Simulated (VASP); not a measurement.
Write the native input for VASP 6.6.1 that does the following.

```
Task                   : single point
Functional             : PBE
Potentials or basis    : VASP PAW PBE potentials, release 64 (Mg, Rh_pv)
Cutoff                 : 520 eV
k mesh                 : 13 × 13 × 13
Occupations            : fermi-dirac, width 0.05 eV
Spin                   : no spin polarisation
Dipole correction      : no
Further INCAR settings : ALGO = Fast; EDIFF = 1e-06; NBANDS = 16
```

The structure of MgRh lies in POSCAR:

```
MgRh
1.0
    3.0992000000      0.0000000000      0.0000000000
    0.0000000000      3.0992000000      0.0000000000
    0.0000000000      0.0000000000      3.0992000000
Mg Rh
1 1
Direct
    0.0096799174      0.0000000000      0.0000000000
    0.5000000000      0.5000000000      0.5000000000
```

The cell isn't the ideal one: atom 1 (Mg) moved by [0.03, 0.0, 0.0] A.

One way to write it, as run:

INCAR

```
SYSTEM = MgRh
PREC = Accurate ; ENCUT = 520
EDIFF = 1E-6 ; ISMEAR = -1
SIGMA = 0.05 ; LREAL = .FALSE.
LASPH = .TRUE. ; NELM = 100
ALGO = Fast ; ISIF = 2
LWAVE = .FALSE. ; LCHARG = .TRUE.
GGA = PE ; LELF = .TRUE.
LVHAR = .TRUE. ; NBANDS = 16
```

KPOINTS

```
Automatic mesh
0
G
  13 13 13
  0 0 0
```

Potentials or basis: VASP PAW PBE potentials, release 64 (Mg, Rh_pv).

Launch:

```bash
$ cat potpaw_PBE.64/Mg/POTCAR potpaw_PBE.64/Rh_pv/POTCAR > POTCAR
$ mpirun -np 1 vasp_std > vasp.out
```

Results of the run:

The pressure is 2.7 GPa and the largest force is 0.174 eV/Å. The band gap on the k mesh is none (metal or under the smearing width).

It took 37 s on 1 thread of Intel(R) Xeon(R) Platinum 8259CL CPU @ 2.50GHz (Skylake/Cascade Lake), on a shared host, peak memory 0.21 GiB.
